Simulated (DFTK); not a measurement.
Mg2Ge: equation of state with PBEsol

Crystal: Mg2Ge.

```
Ge Mg
1.0
     0.00000    3.18900    3.18900
     3.18900    0.00000    3.18900
     3.18900    3.18900    0.00000
Ge Mg
1 2
Cartesian
  0.0000 0.0000 0.0000
  4.7835 4.7835 4.7835
  1.5945 1.5945 1.5945
```

| Item | Value |
| --- | --- |
| Program | DFTK 0.8.2 |
| Task | equation of state |
| Functional | PBEsol |
| Potentials or basis | dojo.nc.sr.pbesol.v0_4_1.standard.upf (PBEsol) |
| Cutoff | 1143 eV |
| k mesh | 7 × 7 × 7 |
| Occupations | fermi-dirac, width 0.05 eV |
| Spin | no spin polarisation |

```json
{
 "Equilibrium volume": "21.49 Å³/atom",
 "Bulk modulus": "53 GPa",
 "Pressure derivative of the bulk modulus": "4.1"
}
```

Energy against volume, from the lowest point:
```csv
volume (Å³/atom),energy (meV/atom)
20.324,11.37
20.756,4.28
21.188,0.60
21.621,0.00
22.053,2.18
22.486,6.86
22.918,13.80
```

It took 47 min on 1 thread of Intel(R) Xeon(R) Platinum 8259CL CPU @ 2.50GHz (Skylake/Cascade Lake), on a shared host, peak memory 2.1 GiB.
